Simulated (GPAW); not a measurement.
# Al3Cu (P4/mmm) in GPAW: notebook, part 2 of 2

GPAW 26.7.0. Earlier steps stand in the parts before.

### Step 5. Relaxation of cell and atoms, PBEsol, target pressure 30 GPa, at which the enthalpy is minimised

run.py reads:

```python
from ase import Atoms
from ase.filters import FrechetCellFilter
from ase.io import write
from ase.optimize import BFGS
from ase.units import GPa
from gpaw import GPAW, PW, setup_paths

setup_paths.insert(0, '.')

atoms = Atoms(['Cu', 'Al', 'Al', 'Al'],
              cell=[[2.7784054294, 0.0, 0.0],
                    [0.0, 2.7784054294, 0.0],
                    [0.0, 0.0, 7.51340341]],
              scaled_positions=[[0.0, 0.0, 0.0],
                                [0.5, 0.5, 0.77388449],
                                [0.5, 0.5, 0.22611551],
                                [0.0, 0.0, 0.5]],
              pbc=True)

calc = GPAW(mode=PW(600),
            xc='PBEsol',
            kpts={'size': (8, 8, 3), 'gamma': True},
            occupations={'name': 'fermi-dirac', 'width': 0.05},
            nbands=22,
            convergence={'density': 1e-05, 'forces': 0.0001},
            maxiter=150,
            txt='gpaw.txt')
atoms.calc = calc
opt = BFGS(FrechetCellFilter(atoms, scalar_pressure=30 * GPa), trajectory='relax.traj', logfile='-')
done = opt.run(fmax=0.02, steps=60)
calc.write('gs.gpw')
write('result.traj', atoms)
print('Converged:', done)
print('Cell:', atoms.cell.cellpar().round(4))
print('Volume:', round(atoms.get_volume(), 4))
print(atoms.get_scaled_positions().round(5))
```

Potentials or basis: PAW data sets generated in the run's folder for this functional, pw.

Command:

```
> gpaw-setup -f PBEsol Al Cu
> OMP_NUM_THREADS=1 python run.py
```

gpaw.txt:

```text
__  _  _
 | _ |_)|_||  |
 |__||  | ||/\| - 26.7.0

Input parameters:
  mode=PW(ecut=600.0),
  convergence={'density': 1e-05, 'forces': 0.0001},
  kpts=MonkhorstPack(size=(8, 8, 3), gamma=True),
  maxiter=150,
  nbands=22,
  occupations=Occupations(name='fermi-dirac', width=0.05),
  xc=XC(name='PBEsol')

Diagonalizing LCAO Hamiltonian
Converting LCAO to pw mode
   .------.
  /|      |
 * |      |
 | | Al   |
 | |      |
 | |      |
 Al|      |
 | |      |
 | | Al   |
 | .------.
 |/      /
 Cu-----*

Atoms  # Å, Bohr magnetons
|   | symbol |        x |        y |        z |    initial magnetic moments |
|---|--------|----------|----------|----------|-----------------------------|
| 0 |     Cu | 0.000000 | 0.000000 | 0.000000 | ( 0.0000,  0.0000,  0.0000) |
[... 1026 lines left out ...]
|----------|-----------|----------|----------|----------|-----------|
|      yes |  2.618139 | 0.000000 | 0.000000 | 2.618139 | 90.000000 |
|      yes |  0.000000 | 2.618139 | 0.000000 | 2.618139 | 90.000000 |
|      yes | -0.000000 | 0.000000 | 7.064550 | 7.064550 | 90.000000 |

Number of symmetries: 16
Symmetry operations  # r_c * U_cc + t_c -> r_c
|    | kind |            matrix            |
|----|------|------------------------------|
|  0 |  E   |  1, 0, 0,  0, 1, 0,  0, 0, 1 |
|  1 |  σ   |  1, 0, 0,  0, 1, 0,  0, 0,-1 |
|  2 |  σ   |  1, 0, 0,  0,-1, 0,  0, 0, 1 |
|  3 |  C2  |  1, 0, 0,  0,-1, 0,  0, 0,-1 |
|  4 |  σ   |  0, 1, 0,  1, 0, 0,  0, 0, 1 |
|  5 |  C2  |  0, 1, 0,  1, 0, 0,  0, 0,-1 |
|  6 |  C4  |  0, 1, 0, -1, 0, 0,  0, 0, 1 |
|  7 |  S4  |  0, 1, 0, -1, 0, 0,  0, 0,-1 |
|  8 |  C4  |  0,-1, 0,  1, 0, 0,  0, 0, 1 |
[... 201 lines left out ...]
Stress tensor  # eV/Ang^3
|         x |         y |         z |
|-----------|-----------|-----------|
| -0.191026 | -0.000000 | -0.000000 |
| -0.000000 | -0.191026 |  0.000000 |
| -0.000000 |  0.000000 | -0.191206 |

Forces  # eV/Ang
|       x |        y |        z |
|---------|----------|----------|
| 0.00000 |  0.00000 |  0.00000 |  # Cu   0
| 0.00000 | -0.00000 | -0.06944 |  # Al   1
| 0.00000 |  0.00000 |  0.06944 |  # Al   2
| 0.00000 |  0.00000 |  0.00000 |  # Al   3

Interpolating wave functions to new cell
[... 243 lines left out ...]
Forces  # eV/Ang
|        x |        y |        z |
|----------|----------|----------|
| -0.00000 | -0.00000 |  0.00000 |  # Cu   0
|  0.00000 |  0.00000 | -0.00832 |  # Al   1
|  0.00000 |  0.00000 |  0.00832 |  # Al   2
|  0.00000 |  0.00000 |  0.00000 |  # Al   3

# Writing to gs.gpw (mode='')
```

stdout:

```text
Step          Energy          fmax
BFGS:    0       -5.959472        2.650862
BFGS:    1       -6.223076        2.277800
BFGS:    2       -6.902438        0.275988
BFGS:    3       -6.904630        0.247777
BFGS:    4       -6.911452        0.065291
BFGS:    5       -6.912142        0.018534
Converged: True
Cell: [ 2.6193  2.6193  7.0683 90.     90.     90.    ]
Volume: 48.492
[[0.     0.     0.    ]
 [0.5    0.5    0.7708]
 [0.5    0.5    0.2292]
 [0.     0.     0.5   ]]
```

It took 97 s on 1 thread of Arm Neoverse V2, shared host; peak memory 0.23 GiB.

What came out:

```yaml
Free_energy: -15.9920 eV
Relaxed_volume: 12.12 Å³/atom
Relaxed_cell: a = 2.619 Å, b = 2.619 Å, c = 7.068 Å, α = 90.00°, β = 90.00°, γ = 90.00°
Space_group_after_relaxing_to_0.05_Å: P4/mmm (No. 123)
Energy_change_on_relaxing_the_enthalpy_is_what_falls: +206.8 meV/atom
Ionic_steps: 6
Pressure_after_relaxing: 30.2 GPa
Largest_force_after_relaxing: 0.008 eV/Å
Band_gap_on_the_k_mesh: none (metal or under the smearing width)
```

Forces on the atoms (eV/Å):
```
Cu   0.000  0.000  0.000
Al   0.000  0.000 -0.008
Al   0.000  0.000  0.008
Al   0.000  0.000  0.000
```

The path:
```tsv
step	energy change (eV)	largest force (eV/Å)	pressure (GPa)	volume (Å³)
1	0.0000	0.1526	1.62	58.00
2	0.0309	0.0998	4.85	56.43
3	0.7842	0.2929	29.49	48.77
4	0.8037	0.2632	29.94	48.65
5	0.8406	0.0694	30.62	48.43
6	0.8274	0.0083	30.22	48.49
```

Final structure:
```cif
data_structure
_symmetry_space_group_name_H-M 'P 1'
_symmetry_Int_Tables_number 1
_cell_length_a 2.6193
_cell_length_b 2.6193
_cell_length_c 7.0683
_cell_angle_alpha 90.000
_cell_angle_beta 90.000
_cell_angle_gamma 90.000
_cell_volume 48.49
loop_
_atom_site_label
_atom_site_type_symbol
_atom_site_fract_x
_atom_site_fract_y
_atom_site_fract_z
_atom_site_occupancy
Cu1 Cu 0.00000 0.00000 0.00000 1
Al1 Al 0.50000 0.50000 0.77080 1
Al2 Al 0.50000 0.50000 0.22920 1
Al3 Al 0.00000 0.00000 0.50000 1
```

Levels at points of the mesh, in eV from the Fermi level:
```tsv
k point	band 8	band 9	band 10	band 11	band 12	band 13
(0.00, 0.00, 0.00)	-3.66	-1.93	0.97	6.40	7.58	7.58
(0.50, 0.00, 0.00)	-4.12	-4.04	-2.49	-1.85	2.95	4.62
(0.50, 0.50, 0.00)	-0.77	-0.36	0.05	0.05	0.31	0.46
```

Caveat: with these Cu and Au data sets, volumes or pressures lay over 1.5 % or 2 GPa off other programs in two to four cells of ten; the real-space grid changes only in steps as the cell moves; the volume moved by over 15 % at a fixed basis, so the end points are rough.

### Step 6. The runs side by side

```csv
cell,target pressure,gap on the mesh (eV),pressure (GPa),largest force (eV/Å)
relaxed to 5 GPa,5 GPa,none,5.1,0.01
relaxed to 10 GPa,10 GPa,none,10.1,-
relaxed to 20 GPa,20 GPa,none,20.0,0.01
relaxed to 30 GPa,30 GPa,none,30.2,0.01
```

Alike in all rows: task relaxation of cell and atoms; level PBEsol; potentials or basis PAW data sets generated in the run's folder for this functional, pw; no spin polarisation; k mesh 8 × 8 × 3; cutoff (eV) 600; smearing fermi-dirac 0.05 eV.

Caveats: with these Cu and Au data sets, volumes or pressures lay over 1.5 % or 2 GPa off other programs in two to four cells of ten; the real-space grid changes only in steps as the cell moves; the volume moved by over 15 % at a fixed basis, so the end points are rough (some runs).

Absolute energies hang on the potentials; compare differences alone.
